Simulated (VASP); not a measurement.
# YOF (R-3m) in VASP: single point with PBEsol

Aim: the single point of YOF with PBEsol.

Everything below comes from runs of VASP 6.6.1. Logs are shortened: lines on timing, memory, paths and dates and some standing lists are left out, and cuts for length are marked.

## (1) The crystal as given

The structure is trigonal, space group R-3m (No. 166). The conventional cell has a = 3.797 Å, b = 3.797 Å, c = 18.890 Å, α = 90.00°, β = 90.00°, γ = 120.00°. Around Y (site symmetry 3m) lie 4 O at 2.24 to 2.35 Å and 4 F at 2.41 to 2.47 Å. O (site symmetry 3m) is surrounded by 4 Y at 2.24 to 2.35 Å. F (site symmetry 3m) is surrounded by 4 Y at 2.41 to 2.47 Å and 3 F at 2.63 Å and 3 O at 2.64 Å.

## (2) Single point, PBEsol

File INCAR:

```
  ALGO = Normal
  EDIFF = 1E-7
  ENCUT = 520
  GGA = PS
  ISIF = 2
  ISMEAR = 0
  LASPH = T
  LCHARG = F
  LREAL = F
  LWAVE = F
  NBANDS = 33
  NELM = 100
  PREC = Accurate
  SIGMA = 0.1
```

File KPOINTS:

```
k-points
0
Gamma
  6 6 6
```

File POSCAR:

```
YOF
1.0
    1.8985003338      1.0960996788      6.2966700000
   -1.8985003338      1.0960996788      6.2966700000
    0.0000000000     -2.1921993576      6.2966700000
Y O F
2 2 2
Direct
    0.2412000000      0.2412000000      0.2412000000
    0.7588000000      0.7588000000      0.7588000000
    0.1170000000      0.1170000000      0.1170000000
    0.8830000000      0.8830000000      0.8830000000
    0.3720000000      0.3720000000      0.3720000000
    0.6280000000      0.6280000000      0.6280000000
```

Potentials or basis: VASP PAW PBE potentials, release 64 (Y_sv, O, F).

Started as:

```
> cat potpaw_PBE.64/Y_sv/POTCAR potpaw_PBE.64/O/POTCAR potpaw_PBE.64/F/POTCAR > POTCAR
> mpirun -np 1 vasp_std > vasp.out
```

OUTCAR:

```text
EDIFF = 1E-7
   ENCUT = 520
   GGA = PS
   ISIF = 2
   ISMEAR = 0
   LASPH = T
   LREAL = F
   NELM = 100
   PREC = Accurate

 ion  position               nearest neighbor table
   1  0.241  0.241  0.241-   4 2.24   4 2.24   4 2.24   3 2.35   6 2.41   6 2.41   6 2.41   5 2.47
                             2 3.57   2 3.57   2 3.57   2 4.11   2 4.11   2 4.11
   2  0.759  0.759  0.759-   3 2.24   3 2.24   3 2.24   4 2.35   5 2.41   5 2.41   5 2.41   6 2.47
                             1 3.57   1 3.57   1 3.57   1 4.11   1 4.11   1 4.11
   3  0.117  0.117  0.117-   2 2.24   2 2.24   2 2.24   1 2.35
   4  0.883  0.883  0.883-   1 2.24   1 2.24   1 2.24   2 2.35
   5  0.372  0.372  0.372-   2 2.41   2 2.41   2 2.41   1 2.47
   6  0.628  0.628  0.628-   1 2.41   1 2.41   1 2.41   2 2.47

  LATTYP: Found a trigonal (rhomboedric) cell.
 ALAT       =     6.6673676299
 COS(alpha) =     0.8378404439

  Lattice vectors:

 A1 = (   1.8985003338,   1.0960996788,   6.2966700000)
 A2 = (  -1.8985003338,   1.0960996788,   6.2966700000)
 A3 = (   0.0000000000,  -2.1921993576,   6.2966700000)

Analysis of symmetry for initial positions (statically):
=====================================================================
 Subroutine PRICEL returns:
 Original cell was already a primitive cell.

 Routine SETGRP: Setting up the symmetry group for a
 trigonal (rhombohedral) supercell.

 Subroutine GETGRP returns: Found 12 space group operations
 (whereof 12 operations were pure point group operations)
 out of a pool of 12 trial point group operations.

The static configuration has the point symmetry D_3d.

Analysis of symmetry for dynamics (positions and initial velocities):
=====================================================================
 Subroutine PRICEL returns:
 Original cell was already a primitive cell.

 Routine SETGRP: Setting up the symmetry group for a
 trigonal (rhombohedral) supercell.

 Subroutine GETGRP returns: Found 12 space group operations
 (whereof 12 operations were pure point group operations)
 out of a pool of 12 trial point group operations.

The dynamic configuration has the point symmetry D_3d.

 Subroutine INISYM returns: Found 12 space group operations
 (whereof 12 operations are pure point group operations),
 and found     1 'primitive' translations

----------------------------------------------------------------------------------------

                                     Primitive cell

  volume of cell :      78.6182

  direct lattice vectors                    reciprocal lattice vectors
     1.898500334  1.096099679  6.296670000     0.263365769  0.152054298  0.052938034
    -1.898500334  1.096099679  6.296670000    -0.263365769  0.152054298  0.052938034
     0.000000000 -2.192199358  6.296670000     0.000000000 -0.304108595  0.052938034

  length of vectors
     6.667367630  6.667367630  6.667367630     0.308681831  0.308681831  0.308681831

  position of ions in fractional coordinates (direct lattice)
     0.241200000  0.241200000  0.241200000
     0.758800000  0.758800000  0.758800000
     0.117000000  0.117000000  0.117000000
     0.883000000  0.883000000  0.883000000
     0.372000000  0.372000000  0.372000000
     0.628000000  0.628000000  0.628000000

  ion indices of the primitive-cell ions
   primitive index   ion index
                 1           1
                 2           2
                 3           3
                 4           4
                 5           5
                 6           6

----------------------------------------------------------------------------------------

 KPOINTS: k-points

Automatic generation of k-mesh.
 Grid dimensions read from file:
 generate k-points for:    6    6    6

 Generating k-lattice:

  Cartesian coordinates                     Fractional coordinates (reciprocal lattice)
     0.043894295  0.025342383  0.008823006     0.166666667  0.000000000  0.000000000
    -0.043894295  0.025342383  0.008823006     0.000000000  0.166666667  0.000000000
     0.000000000 -0.050684766  0.008823006     0.000000000  0.000000000  0.166666667

  Length of vectors
     0.051446972  0.051446972  0.051446972

  Shift w.r.t. Gamma in fractional coordinates (k-lattice)
     0.000000000  0.000000000  0.000000000

 Subroutine IBZKPT returns following result:
 ===========================================

 Found     32 irreducible k-points:

 Following reciprocal coordinates:
            Coordinates               Weight
  0.000000  0.000000  0.000000      1.000000
  0.166667  0.000000 -0.000000      6.000000
  0.333333 -0.000000 -0.000000      6.000000
  0.500000  0.000000 -0.000000      3.000000
  0.166667  0.166667 -0.000000      6.000000
  0.333333  0.166667 -0.000000     12.000000
[... 16 lines left out ...]
  0.500000  0.500000  0.166667      6.000000
 -0.333333  0.500000  0.166667     12.000000
 [... further k-points ...]
   k-points           NKPTS =     32   k-points in BZ     NKDIM =     32   number of bands    NBANDS=     33
   number of dos      NEDOS =    301   number of ions     NIONS =      6
   total plane-waves  NPLWV = 125000
   dimension x,y,z NGX =    50 NGY =   50 NGZ =   50
   dimension x,y,z NGXF=   100 NGYF=  100 NGZF=  100
   ions per type =               2   2   2
   NGX,Y,Z   is equivalent  to a cutoff of  12.47, 12.47, 12.47 a.u.
   NGXF,Y,Z  is equivalent  to a cutoff of  24.93, 24.93, 24.93 a.u.
 SYSTEM =  unknown system
   PREC   = accura    normal or accurate (medium, high low for compatibility)
   ISTART =      0    job   : 0-new  1-cont  2-samecut
   ICHARG =      2    charge: 1-file 2-atom 10-const
   ISPIN  =      1    spin polarized calculation?
   LNONCOLLINEAR =      F non collinear calculations
   LSORBIT =      F    spin-orbit coupling
   LASPH  =      T    aspherical Exc in radial PAW
   ENCUT  =  520.0 eV  38.22 Ry    6.18 a.u.  12.40 12.40 12.40*2*pi/ulx,y,z
   NELM   =    100;   NELMIN=  2; NELMDL= -5     # of ELM steps
   EDIFF  = 0.1E-06   stopping-criterion for ELM
   LREAL  =      F    real-space projection
   EDIFFG = 0.1E-05   stopping-criterion for IOM
   NSW    =      0    number of steps for IOM
   IBRION =     -1    ionic relax: 0-MD 1-quasi-New 2-CG
   NFREE  =      0    steps in history (QN), initial steepest desc. (CG)
   ISIF   =      2    stress and relaxation
   ISYM   =      2    0-nonsym 1-usesym 2-fastsym
   POTIM  = 0.5000    time-step for ionic-motion
   TEBEG  =    0.0;   TEEND  =   0.0 temperature during run
   PSTRESS=    0.0 pullay stress
   NELECT =      48.0000    total number of electrons
   NUPDOWN=      -1.0000    fix difference up-down
   EMIN   =  10.00;   EMAX   =-10.00  energy-range for DOS
   EFERMI =   0.00;   METHOD = LEGACY
   ISMEAR =     0;   SIGMA  =   0.10  broadening in eV -4-tet -1-fermi 0-gaus
   EFERMI_NEDOS =   21; number of points for ismear=-14 and -15
   IALGO  =     38    algorithm
   IMIX   =      4    mixing-type and parameters
     AMIX     =   0.40;   BMIX     =  1.00
     AMIX_MAG =   1.60;   BMIX_MAG =  1.00
  volume/ion in A,a.u.               =      13.10        88.42
  Fermi-wavevector in a.u.,A,eV,Ry     =   1.388825  2.624499 26.243402  1.928836
  Thomas-Fermi vector in A             =   2.512914
   LORBIT       =      0    0 simple, 1 ext, 2 COOP (PROOUT), +10 PAW based schemes
   GGA     = PS    functional components
   LHFCALC =     F    Hartree Fock is set to
   AEXX    =    0.0000 exact exchange contribution
   IVDW    =     0    specifies the selected vdW correction
   LEPSILON=     F    determine dielectric tensor
   LRPA    =     F    only Hartree local field effects (RPA)
 non-spin polarized calculation
 Gauss-broadening in eV      SIGMA  =   0.10
  energy-cutoff  :      520.00
  volume of cell :       78.62
 maximum number of plane-waves:      2131
 NGX is ok and might be reduce to    50
   NGX = 25   NGY = 25   NGZ = 25

 number of electron      47.9999994 magnetization

 Free energy of the ion-electron system (eV)
  ---------------------------------------------------
  ext. energy  EPLUGINS =         0.00000000
  ---------------------------------------------------
  free energy    TOTEN  =       -51.54181055 eV

  energy without entropy =      -51.54181055  energy(sigma->0) =      -51.54181055

 E-fermi :   1.9546     XC(G=0): -10.8496

 val. band max:        1.5244151172   @ k =  -0.3333   0.3333   0.0000
 cond. band min:       6.3212812283   @ k =  -0.3333   0.3333   0.0000
 fundamental gap:      4.7968661112
 Fermi energy:         1.9545980261

 k-point     1 :       0.0000    0.0000    0.0000
  band No.  band energies     occupation
      1     -37.9709      2.00000
      2     -37.9102      2.00000
      3     -20.7998      2.00000
      4     -19.9184      2.00000
      5     -18.1131      2.00000
      6     -17.9329      2.00000
[... 25 lines left out ...]
     32      11.8524      0.00000
     33      11.8524      0.00000

 k-point     2 :       0.1667    0.0000   -0.0000
  band No.  band energies     occupation
      1     -37.9577      2.00000
      2     -37.9048      2.00000
      3     -20.7792      2.00000
      4     -20.0577      2.00000
      5     -18.4576      2.00000
      6     -17.9952      2.00000
[... 25 lines left out ...]
     32      11.3954      0.00000
     33      11.6980      0.00000

 k-point     3 :       0.3333   -0.0000   -0.0000
  band No.  band energies     occupation
      1     -37.9287      2.00000
      2     -37.8964      2.00000
      3     -20.7391      2.00000
      4     -20.3348      2.00000
      5     -18.6868      2.00000
      6     -18.2629      2.00000
[... 25 lines left out ...]
     32      10.5327      0.00000
     33      11.0135      0.00000

 k-point     4 :       0.5000    0.0000   -0.0000
  band No.  band energies     occupation
      1     -37.9094      2.00000
      2     -37.8969      2.00000
      3     -20.7075      2.00000
      4     -20.4865      2.00000
      5     -18.5945      2.00000
      6     -18.5627      2.00000
[... 25 lines left out ...]
     32      10.3378      0.00000
     33      10.6793      0.00000

 k-point     5 :       0.1667    0.1667   -0.0000
  band No.  band energies     occupation
      1     -37.9571      2.00000
      2     -37.9054      2.00000
      3     -20.7828      2.00000
      4     -20.0547      2.00000
      5     -18.4571      2.00000
      6     -17.9803      2.00000
[... 604 lines left out ...]
 k-point    22 :      -0.1667    0.3333    0.1667
  band No.  band energies     occupation
      1     -37.9132      2.00000
      2     -37.8930      2.00000
      3     -20.7101      2.00000
      4     -20.4666      2.00000
      5     -18.6785      2.00000
      6     -18.5339      2.00000
[... 25 lines left out ...]
     32      10.3452      0.00000
     33      10.8841      0.00000

 k-point    23 :       0.5000    0.5000    0.1667
  band No.  band energies     occupation
      1     -37.9254      2.00000
      2     -37.8997      2.00000
      3     -20.7803      2.00000
      4     -20.3456      2.00000
      5     -18.4284      2.00000
      6     -18.1923      2.00000
[... 25 lines left out ...]
     32      10.6927      0.00000
     33      11.1952      0.00000

 k-point    24 :      -0.3333    0.5000    0.1667
  band No.  band energies     occupation
      1     -37.9105      2.00000
      2     -37.8957      2.00000
      3     -20.7209      2.00000
      4     -20.4870      2.00000
      5     -18.5633      2.00000
      6     -18.4914      2.00000
[... 25 lines left out ...]
     32      10.5258      0.00000
     33      10.7644      0.00000

 [... further k-points ...]
[... 5 lines left out ...]
  --------------------------------------------------------------------------------------
  -------------------------------------------------------------------------------------
  Total       -0.5892374     -0.5892374     -2.1521854      0.0000000      0.0000000      0.0000000
  in kB      -12.0082027    -12.0082027    -43.8598710      0.0000000      0.0000000      0.0000000
  external PRESSURE =     -22.6254255 kB  Pullay stress =       0.0000000 kB

 VOLUME and BASIS-vectors are now :
 -----------------------------------------------------------------------------
  energy-cutoff  :      520.00
  volume of cell :       78.62
      direct lattice vectors                 reciprocal lattice vectors
     1.898500334  1.096099679  6.296670000     0.263365769  0.152054298  0.052938034
    -1.898500334  1.096099679  6.296670000    -0.263365769  0.152054298  0.052938034
     0.000000000 -2.192199358  6.296670000     0.000000000 -0.304108595  0.052938034

 POSITION                                       TOTAL-FORCE (eV/Angst)
 -----------------------------------------------------------------------------------
      0.00000      0.00000      4.55627         0.000000     -0.000000      0.180201
      0.00000      0.00000     14.33374         0.000000     -0.000000     -0.180201
      0.00000      0.00000      2.21013         0.000000      0.000000      0.996285
      0.00000      0.00000     16.67988         0.000000     -0.000000     -0.996285
      0.00000      0.00000      7.02708         0.000000     -0.000000     -0.366466
      0.00000      0.00000     11.86293         0.000000      0.000000      0.366466
 -----------------------------------------------------------------------------------
    total drift:                                0.000000     -0.000000      0.000000

  FREE ENERGIE OF THE ION-ELECTRON SYSTEM (eV)
  ---------------------------------------------------
  free  energy   TOTEN  =       -51.5418105485 eV

  energy  without entropy=      -51.5418105485  energy(sigma->0) =      -51.54181055
```

Wall time 3.7 min (1 thread of AMD EPYC 7R13 (Zen 3), shared host); peak memory 0.38 GiB.

What came out:

| Property | Result |
| --- | --- |
| Free energy | -51.5418 eV |
| Pressure | -2.3 GPa |
| Largest force | 0.996 eV/Å |
| Band gap on the k mesh | 4.80 eV, direct |

Forces on the atoms (eV/Å):
```
Y    0.000  0.000  0.180
Y    0.000  0.000 -0.180
O    0.000  0.000  0.996
O    0.000  0.000 -0.996
F    0.000  0.000 -0.366
F    0.000  0.000  0.366
```

Caveat: the PAW data sets were made with another functional, which shifts forces and pressure a little. A hybrid or GW would open this gap; PBEsol tends to underestimate it.
